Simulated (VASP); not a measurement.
## CeO2 under changes of volume

One of the cells (13.356 Å³/atom); the others are scaled copies at fixed shape and fractional positions:

```xyz
3
Lattice="0.0000 2.7160 2.7160 2.7160 0.0000 2.7160 2.7160 2.7160 0.0000" Properties=species:S:1:pos:R:3 pbc="T T T"
Ce    0.0000    0.0000    0.0000
O     4.0740    4.0740    4.0740
O     1.3580    1.3580    1.3580
```

```yaml
Program: VASP 6.6.1
Functional: PBE
Dispersion: D3(BJ)
Potentials_or_basis: VASP PAW PBE potentials, release 64 (Ce, O)
Cutoff: 520 eV
k_mesh: 8 × 8 × 8
Occupations: gaussian, width 0.02 eV
Spin: collinear spin, ferromagnetic start
Starting_moments: "[1.0, 0.0, 0.0] μB"
```

| volume (Å³/atom) | energy over the lowest point (meV/atom) | pressure (GPa) | gap on the mesh (eV) |
| --- | --- | --- | --- |
| 12.822 | ? | ? | ? |
| 13.089 | 3.68 | 3.8 | 1.98 |
| 13.356 | 0.00 | 0.1 | 1.92 |
| 13.624 | 2.33 | -3.4 | 1.86 |
| 13.891 | 10.15 | -6.4 | 1.80 |

Question: What does the run at 12.822 Å³/atom give?

Answer: Energy over the lowest point 14.14 meV/atom; pressure 8.1 GPa; gap on the mesh 2.03 eV.

Worked out: A Birch-Murnaghan fit of order 2 (a polynomial in V^(-2/3)) to the other rows has its minimum at 13.38 Å³/atom with B0 = V·E''(V) = 179 GPa. It gives 14.04 meV/atom at 12.822 Å³/atom, against the run's 14.14, and -dE/dV = 8.3 GPa, against 8.1. A straight line through the other rows of the gap, of slope -3.03 eV per unit of ln V, extrapolates to 2.04 eV, against the run's 2.03.

Energies are extrapolated to zero smearing.

Caveats: the magnetic or orbital state may not be the lowest; spin-orbit coupling is left out, which moves the levels of the heavy elements; without U or exact exchange the f levels are misplaced, which can shift volumes.

A mesh can miss the band edges.

Cost: 5 timed runs behind this (PBE+D3(BJ) equation of state; inputs of 3 atoms) took 40 to 52 s of wall time each (median 50 s), on one MPI rank of AMD EPYC 9R45 (Zen 5). Launch command: `mpirun -np 1 vasp_std > vasp.out`. The hosts were shared, so the times are rough.
